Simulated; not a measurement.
# SiO2 (Cristobalite) (P4_12_12): a run that goes wrong, beside a sound one

Two runs on SiO2 (Cristobalite): the first has a flaw, the second is sound.

All numbers are computed with an electronic-structure code; they aren't measurements. Logs are shortened: lines on timing, memory, paths and dates and some standing lists are left out, and cuts for length are marked.

**1. The crystal as given**

It takes space group P4_12_12 (No. 92, tetragonal). The conventional cell has a = 4.982 Å, b = 4.982 Å, c = 6.963 Å, α = 90.00°, β = 90.00°, γ = 90.00°. Si (site symmetry 2) has 4 O at 1.60 to 1.61 Å as nearest neighbours. O (site symmetry 1) has 2 Si at 1.60 to 1.61 Å as nearest neighbours.

**2. A run with an altered input**

File input.yaml:

```yaml
crystal:
  lattice:
    - [4.982, 0.0, 0.0]
    - [0.0, 4.982, 0.0]
    - [0.0, 0.0, 6.963]
  atoms:
    - { symbol: Si, position: [0.79897, 0.20103, 0.75] }
    - { symbol: Si, position: [0.70103, 0.70103, 0.5] }
    - { symbol: Si, position: [0.20103, 0.79897, 0.25] }
    - { symbol: Si, position: [0.29897, 0.29897, 0.0] }
    - { symbol: O, position: [0.10347, 0.23989, 0.82187] }
    - { symbol: O, position: [0.26011, 0.60347, 0.07187] }
    - { symbol: O, position: [0.89653, 0.76011, 0.32187] }
    - { symbol: O, position: [0.73989, 0.39653, 0.57187] }
    - { symbol: O, position: [0.60347, 0.26011, 0.92813] }
    - { symbol: O, position: [0.76011, 0.89653, 0.67813] }
    - { symbol: O, position: [0.39653, 0.73989, 0.42813] }
    - { symbol: O, position: [0.23989, 0.10347, 0.17813] }
hamiltonian:
  xc: pbe
  pseudopotentials: { kind: paw }
kpoints:
  mp_grid: { grid: [6, 6, 4] }
scf:
  occupations: { method: fermi_dirac, width: 0.05 }
  max_iter: 100
output:
  forces: true
  stress: true
  eigenvalues: true
relax:
  f_tol: 1.0e-09
  max_steps: 30
  cell: { stress_tol: 0.05 }
```

Potentials or basis: built-in PAW.

Command:

```sh
dft run input.yaml --threads 4 --pin off --max-ram 11264MiB --backend cpu --events-out ev --progress --plain --runs-dir out
```

The program printed:

```text
Warning: RAYON_NUM_THREADS=4 ignored (pool sized by the plan → 4); use --threads N
The last accepted step is kept in <dir> (removed where the run ends without a failure and the disk answers)
Engine: dft, aarch64-unknown-linux-gnu
Pseudopotentials: kind: paw
Pseudopotential: Si, paw, valence charge 4, recommended cutoff 420 eV (normal), Si.paw
[... 233 lines left out ...]
SCF iter   3: F=—  HF=-7096.347614 eV  |F-HF|=—  |Δ(HF+E_count)|=  1.14e-10  Δρ=1.10e-6  dr2=6.71e-10  ethr=2.74e-12  ⟨swp⟩=1.0  Hψ=1320  notcnv=0
SCF iter   4: F=—  HF=-7096.347614 eV  |F-HF|=—  |Δ(HF+E_count)|=  9.82e-11  Δρ=8.57e-7  dr2=4.08e-10  ethr=1.05e-12  ⟨swp⟩=1.0  Hψ=1320  notcnv=0
SCF iter   5: F=—  HF=-7096.347614 eV  |F-HF|=—  |Δ(HF+E_count)|=  4.91e-11  Δρ=6.98e-7  dr2=2.63e-10  ethr=1.00e-12  ⟨swp⟩=1.0  Hψ=1320  notcnv=0
SCF iter   6: F=—  HF=-7096.347614 eV  |F-HF|=—  |Δ(HF+E_count)|=  6.37e-11  Δρ=4.72e-7  dr2=1.21e-10  ethr=1.00e-12  ⟨swp⟩=1.0  Hψ=1320  notcnv=0
SCF iter   7: F=-7096.347614 eV  HF=-7096.347614 eV  |F-HF|=1.73e-11  |Δ(HF+E_count)|=  3.00e-11  Δρ=3.10e-7  dr2=5.19e-11  ethr=1.00e-12  ⟨swp⟩=4.0  Hψ=3747  notcnv=0
SCF 22 converged in 7 iterations: F = -7096.347614 eV  dr2 = 5.19e-11
relax step  22: F+E_penalty+E_count = -7096.34761394 eV  Δ(F+E_penalty+E_count) = -4.666e-9 eV  max|allowed force component| = 2.239e-6 eV/Å  Δτ_max = 0.0000 Å  P = -0.000 GPa  Ω = 180.206 Å³  energy of the carried Pulay correction = -2.404e-2 eV  (7 SCF iters, rejected (line search))
iter 1 solved again at ethr=4.33e-12 eV; its pass at ethr=3.10e-3 eV (dr2=2.77e-9 eV) is discarded
SCF iter   1: F=—  HF=-7096.347065 eV  |F-HF|=—  |Δ(HF+E_count)|=         —  Δρ=2.65e-6  dr2=3.82e-9  ethr=4.33e-12  ⟨swp⟩=2.1  Hψ=5234  notcnv=0
```

It took 2.1 min on 4 threads of Arm Neoverse V1, shared host.

The run was cut off at its time limit. The fault, put in on purpose: a force tolerance that can't be met (relax.f_tol = 1e-09).

**3. Relaxation of cell and atoms, PBE**

input.yaml, as its differences from that of step 2:

```diff
@@ -25,3 +25,2 @@
   occupations: { method: fermi_dirac, width: 0.05 }
-  max_iter: 100
 output:
@@ -31,4 +30,4 @@
 relax:
-  f_tol: 1.0e-09
-  max_steps: 30
+  f_tol: 0.01
+  max_steps: 40
   cell: { stress_tol: 0.05 }
```

Potentials or basis: built-in PAW.

Command:

```sh
dft run input.yaml --threads 4 --pin off --max-ram 11264MiB --backend cpu --events-out ev --progress --plain --runs-dir out
```

Wall time 78 s (4 threads of Arm Neoverse V1, shared host); peak memory 0.56 GiB.

Results (log left out):

| Property | Result |
| --- | --- |
| Free energy | -7096.3815 eV |
| Relaxed volume | 15.28 Å³/atom |
| Relaxed cell | a = 5.082 Å, b = 5.082 Å, c = 7.097 Å, α = 90.00°, β = 90.00°, γ = 90.00° |
| Space group after relaxing (to 0.05 Å) | P4_12_12 (No. 92) |
| Energy gained by relaxing | 11.0 meV/atom |
| Ionic steps | 10 |
| Pressure after relaxing | 0.0 GPa |
| Band gap on the k mesh | 5.51 eV, direct |

Step by step:
| step | energy change (eV) | largest force (eV/Å) | volume (Å³) |
| --- | --- | --- | --- |
| 1 | 0.0000 | 0.4092 | 172.82 |
| 2 | -0.0775 | 0.2132 | 176.25 |
| 3 | -0.0984 | 0.0156 | 179.94 |
| 4 | -0.0981 | 0.0112 | 180.07 |
| 5 | -0.1284 | 0.0114 | 180.07 |
| 6 | -0.1262 | 0.0138 | 181.26 |
| 7 | -0.1222 | 0.0013 | 182.77 |
| 8 | -0.1315 | 0.0013 | 182.77 |
| 9 | -0.1300 | 0.0009 | 183.32 |
| 10 | -0.1316 | 0.0009 | 183.32 |

Final structure:
```xyz
12
Lattice="5.0823 0.0000 0.0000 0.0000 5.0823 0.0000 0.0000 0.0000 7.0970" Properties=species:S:1:pos:R:3 pbc="T T T"
Si    4.0357    1.0466    5.3227
Si    3.5878    3.5878    3.5485
Si    1.0466    4.0357    1.7742
Si    1.4945    1.4945    0.0000
O     0.4770    1.2254    5.8591
O     1.3158    3.0182    0.5364
O     4.6053    3.8570    2.3106
O     3.7665    2.0642    4.0849
O     3.0182    1.3158    6.5606
O     3.8570    4.6053    4.7863
O     2.0642    3.7665    3.0121
O     1.2254    0.4770    1.2379
```

Levels at points of the mesh, in eV from the valence-band top:
| k point | band 28 | band 29 | band 30 | band 31 | band 32 | band 33 | band 34 | band 35 | band 36 | band 37 |
| --- | --- | --- | --- | --- | --- | --- | --- | --- | --- | --- |
| (0.00, 0.00, 0.00) | -1.15 | -0.67 | -0.25 | -0.25 | 0.00 | 5.51 | 8.68 | 8.68 | 8.88 | 8.88 |
| (0.00, 0.00, -0.50) | -0.74 | -0.50 | -0.50 | -0.39 | -0.39 | 6.70 | 6.70 | 9.34 | 9.34 | 9.36 |
| (0.00, -0.50, 0.00) | -1.01 | -0.63 | -0.63 | -0.46 | -0.46 | 7.48 | 7.48 | 9.13 | 9.13 | 9.43 |
| (0.00, -0.50, -0.50) | -0.97 | -0.92 | -0.92 | -0.16 | -0.16 | 7.71 | 7.71 | 8.72 | 8.72 | 9.12 |
| (-0.50, -0.50, 0.00) | -1.31 | -0.59 | -0.59 | -0.55 | -0.55 | 8.50 | 8.50 | 8.59 | 8.59 | 9.72 |
| (-0.50, -0.50, -0.50) | -1.32 | -0.64 | -0.64 | -0.64 | -0.64 | 9.02 | 9.02 | 9.02 | 9.02 | 9.53 |

Caveat: the plane-wave basis is chosen anew once the cell has moved, so the energies of steps on either side of that aren't comparable; the pressure holds a Pulay correction of +0.5 GPa for the finite cutoff.
